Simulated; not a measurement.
The system is K.

```xyz
1
Lattice="-2.6976 2.6976 2.6976 2.6976 -2.6976 2.6976 2.6976 2.6976 -2.6976" Properties=species:S:1:pos:R:3 pbc="T T T"
K     0.0000    0.0000    0.0000
```

Base run:

```yaml
Program: an electronic-structure code
Functional: LDA
Potentials_or_basis: all-electron LAPW, scalar-relativistic
Cutoff: 52 eV (chosen from the basis error)
Basis_error_allowed: 0.001 eV/atom
k_mesh: 7 × 7 × 7
Occupations: fermi-dirac, width 0.05 eV
Spin: no spin polarisation
```

Its results: pressure -0.6 GPa.

Question: The run is repeated on the same cell with these changes: functional from LDA to r2SCAN. What comes out?

Answer: Pressure -0.1 GPa.

Wall times: LDA band structure, 1.1 s; r2SCAN band structure, 1.8 s. They ran on one thread of Arm Neoverse V2. This isn't a like-for-like benchmark. The hosts were shared with other jobs. The program was a development build.
